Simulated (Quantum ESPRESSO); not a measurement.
Something may be wrong with this Quantum ESPRESSO 7.5 calculation of GaP.

File pw.in:

```
&CONTROL
  calculation = 'scf'
  prefix = 'pwscf'
  outdir = './tmp'
  pseudo_dir = './pseudo'
  tprnfor = .true.
  tstress = .true.
  disk_io = 'nowf'
/
&SYSTEM
  ibrav = 0
  nat = 4
  ntyp = 2
  ecutwfc = 114
  nbnd = 36
  occupations = 'smearing'
  smearing = 'fd'
  degauss = 0.01469973
  vdw_corr = 'grimme-d3'
  dftd3_version = 3
/
&ELECTRONS
  conv_thr = 8d-10
  electron_maxstep = 75
  mixing_beta = 0.5
/
ATOMIC_SPECIES
Ga    69.7230 Ga.upf
P     30.9738 P.upf
CELL_PARAMETERS bohr
   3.8417188800    0.0000000000    0.0000000000
  -1.9208594400    3.3270261500    0.0000000000
   0.0000000000    0.0000000000    6.3329327300
ATOMIC_POSITIONS crystal
Ga     0.6643315900    0.3297532400    0.4986532900
Ga     0.3309982500    0.6630865800    0.9986532900
P      0.6736719200    0.3440736000    0.8781491000
P      0.3309982500    0.6630865800    0.3725443100
K_POINTS automatic
7 7 3 0 0 0
```

Potentials or basis: PseudoDojo 0.4 SR PBE stringent.

Launch:

```console
$ OMP_NUM_THREADS=1 pw.x -in pw.in > pw.out
```

pw.out:

```text
This program is part of the open-source Quantum ESPRESSO suite
     for quantum simulation of materials; please cite
         "P. Giannozzi et al., J. Phys.:Condens. Matter 21 395502 (2009);
         "P. Giannozzi et al., J. Phys.:Condens. Matter 29 465901 (2017);
         "P. Giannozzi et al., J. Chem. Phys. 152 154105 (2020);
     in publications or presentations arising from this work. More details at

     G-vector sticks info
     --------------------
     sticks:   dense  smooth     PW     G-vecs:    dense   smooth      PW
     Sum         463     463    139                13285    13285    2189

     Using Slab Decomposition

     bravais-lattice index     =            0
     lattice parameter (alat)  =       3.8417  a.u.
     unit-cell volume          =      80.9444 (a.u.)^3
     number of atoms/cell      =            4
     number of atomic types    =            2
     number of electrons       =        52.00
     number of Kohn-Sham states=           36
     kinetic-energy cutoff     =     114.0000  Ry
[... 233 lines left out ...]

!    total energy              =    -998.81452889 Ry
     estimated scf accuracy    <          3.5E-10 Ry
     smearing contrib. (-TS)   =      -0.00625075 Ry
     internal energy E=F+TS    =    -998.80827814 Ry

     The total energy is F=E-TS. E is the sum of the following terms:
     one-electron contribution =    -267.09605721 Ry
     hartree contribution      =     235.46565941 Ry
     xc contribution           =    -121.83763277 Ry
     ewald contribution        =    -845.16967919 Ry
     DFT-D3 Dispersion         =      -0.17056838 Ry

     convergence has been achieved in   9 iterations

     Forces acting on atoms (cartesian axes, Ry/au):

     atom    1 type  1   force =    -0.01269798   -0.07285416    0.64620881
     atom    2 type  1   force =     0.07553794    0.37778770    0.26051481
     atom    3 type  2   force =    -0.06186418   -0.29951471   -0.59486414
     atom    4 type  2   force =    -0.00097577   -0.00541883   -0.31185948

     Total force =     1.088135     Total SCF correction =     0.000198

     Computing stress (Cartesian axis) and pressure

          total   stress  (Ry/bohr**3)                   (kbar)     P=    69214.46
   0.47810371   0.00150535   0.00103667        70331.48      221.44      152.50
   0.00150535   0.46063303   0.00539388          221.44    67761.46      793.47
   0.00103667   0.00539388   0.47279417          152.50      793.47    69550.42

=------------------------------------------------------------------------------=
   JOB DONE.
=------------------------------------------------------------------------------=
```

Question: Diagnose the run.

Answer: The run converged. The input holds a flaw that was put in on purpose: cell typed in angstrom but marked bohr. The program doesn't stop on it, so the numbers can't be trusted though the run ends normally.

Cost: the PBE+D3 single point behind this (4 atoms in its input) took 2.3 min of wall time on one thread of Intel Xeon Platinum 8175M (Skylake/Cascade Lake). The host was shared, so the time is rough.
